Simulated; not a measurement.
# GaIr: the change of pressure with volume scale

All results are calculated. Periodic Kohn-Sham DFT of a crystal at fixed atoms, scaled to volume_scale times the given cell; pressure positive in compression, energy less spherical unpolarised free atoms, largest_vzz the field gradient of largest size among the nuclei.

The cell before it is scaled or strained (space group Pm-3m, No. 221):
```
cell vectors (Å)
   3.0040     0.0000     0.0000
   0.0000     3.0040     0.0000
   0.0000     0.0000     3.0040
atoms (fractions of the cell vectors)
Ga  0.00000  0.00000  0.00000
Ir  0.50000  0.50000  0.50000
```

Settings of every row: method frozen-core PAW; functional PBE; relativity scalar; k mesh 12x12x12; filling fermi-dirac; smearing width 0.05 eV; wave cutoff 420 eV; paw set soft_2.

Atom start moment: 0 on all atoms.

Limits: no spin-orbit coupling on heavy atoms.

| row | volume scale | V (Å³/atom) | pressure (GPa) |
| --- | --- | --- | --- |
| 1 | 0.9405 | 12.748 | 32.636 |
| 2 | 0.97 | 13.147 | 22.031 |
| 3 | 1 | 13.554 | 12.925 |
| 4 | 1.03 | 13.961 | ? |
| 5 | 1.06 | 14.367 | -1.252 |

Question: what pressure should row 4 give?

Worked fit of pressure. Take u = (V_r/V)^(2/3) − 1 with V_r = 13.351 Å³ an atom, which is twice the finite (Eulerian) strain; such expansions in the strain, on which the Birch-Murnaghan equation of state is built, carry the rest volume and the bulk modulus. The shown rows have u = 0.03129, 0.01032, -0.01001, -0.04772. Least squares give pressure = 17.2775 + 450 × u + 1294.8 × u² GPa; a straight line predicts inner rows, each left out in turn, worse (root mean square 1.3 against 0.058 GPa). The rows lie off it by 0.010, -0.028, 0.022, -0.004 (root mean square 0.019 GPa). The pressure vanishes at u = -0.0440, or V = 14.28 Å³ an atom, and there the bulk modulus at fixed shape and fractions is B = −V dP/dV = (2/3)(1 + u) dP/du = 214 GPa. The withheld row has u = -0.02935, so the fit gives 17.2775 + 450 × (-0.02935) + 1294.8 × (-0.02935)² = 5.185 GPa.

The calculation gave 5.239 GPa. The fit lies 0.054 GPa (1 % of the value, 0.16 % of the column's range) below it; its largest miss of a shown row is 0.028 GPa.

Timing: 5 timed runs behind this (inputs of 2 atoms) took 2.6 to 14 s of wall time each (median 3 s), on one thread (processor not recorded). Launch command: `dft run input.yaml --threads 1 --pin off --max-ram 2048MiB --backend cpu --events-out ev --progress --plain --runs-dir out`. The program was a development build.
